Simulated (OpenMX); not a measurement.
Input of an OpenMX 3.8.5 run:

Contents of HfTe2.dat:

```
System.CurrrentDirectory             ./
System.Name                          HfTe2
DATA.PATH                            ./DFT_DATA13
level.of.stdout                      1
level.of.fileout                     0
Species.Number                       2
<Definition.of.Atomic.Species
  Hf  Hf7.0-s3p2d2f1         Hf_CA13
  Te  Te7.0-s3p2d2f1         Te_CA13
Definition.of.Atomic.Species>

Atoms.Number                         3
Atoms.SpeciesAndCoordinates.Unit     FRAC
<Atoms.SpeciesAndCoordinates
    1  Hf    0.0000000000    0.0000000000    0.0000000000   6.000  6.000
    2  Te    0.6666666667    0.3333333333    0.7526993500   8.000  8.000
    3  Te    0.3333333333    0.6666666667    0.2473006500   8.000  8.000
Atoms.SpeciesAndCoordinates>

Atoms.UnitVectors.Unit               Ang
<Atoms.UnitVectors
     3.9924001523    0.0000000000    0.0000000000
    -1.9962000762    3.4575199540    0.0000000000
     0.0000000000    0.0000000000    7.0323627100
Atoms.UnitVectors>

scf.XcType                           LDA
scf.SpinPolarization                 off
scf.ElectronicTemperature            580.226
scf.energycutoff                     500.0
scf.maxIter                          100
scf.EigenvalueSolver                 band
scf.Kgrid                            9 9 5
scf.Mixing.Type                      rmm-diisk
scf.Init.Mixing.Weight               0.05
scf.Min.Mixing.Weight                0.001
scf.Max.Mixing.Weight                0.3
scf.Mixing.History                   25
scf.Mixing.StartPulay                8
scf.criterion                        1.0e-8
scf.stress.tensor                    on
MD.Type                              nomd
Band.dispersion                      on
Band.Nkpath                          9
<Band.kpath
   12   0.000000  0.000000  0.000000    0.500000  0.000000  0.000000  G M
    7   0.500000  0.000000  0.000000    0.333333  0.333333  0.000000  M K
   13   0.333333  0.333333  0.000000    0.000000  0.000000  0.000000  K G
    6   0.000000  0.000000  0.000000    0.000000  0.000000  0.500000  G A
   12   0.000000  0.000000  0.500000    0.500000  0.000000  0.500000  A L
    7   0.500000  0.000000  0.500000    0.333333  0.333333  0.500000  L H
   13   0.333333  0.333333  0.500000    0.000000  0.000000  0.500000  H A
    6   0.500000  0.000000  0.500000    0.500000  0.000000  0.000000  L M
    6   0.333333  0.333333  0.000000    0.333333  0.333333  0.500000  K H
Band.kpath>
```

Potentials or basis: OpenMX 2013 LDA set, Hf7.0-s3p2d2f1, Te7.0-s3p2d2f1, grid cutoff 500 Ry.

The run is started by

```bash
$ openmx HfTe2.dat -nt 1 > HfTe2.std
```

(1) What does it give for the band gap along the path?

(2) Estimate the largest force.

(3) What does it give for the pressure?

Answers

(1) none (metal or under the smearing width).

(2) 0.094 eV/Å.

(3) -3.2 GPa.

Caveat: spin-orbit coupling is left out, which moves the levels of the heavy elements; the basis of atomic orbitals isn't converged, which shifts pressures, moduli and gaps.

Timing: a run of the LDA band structure behind this (3 atoms in its input) needed 2.8 min of wall time on one thread of Arm Neoverse V1. The host was shared with other jobs.
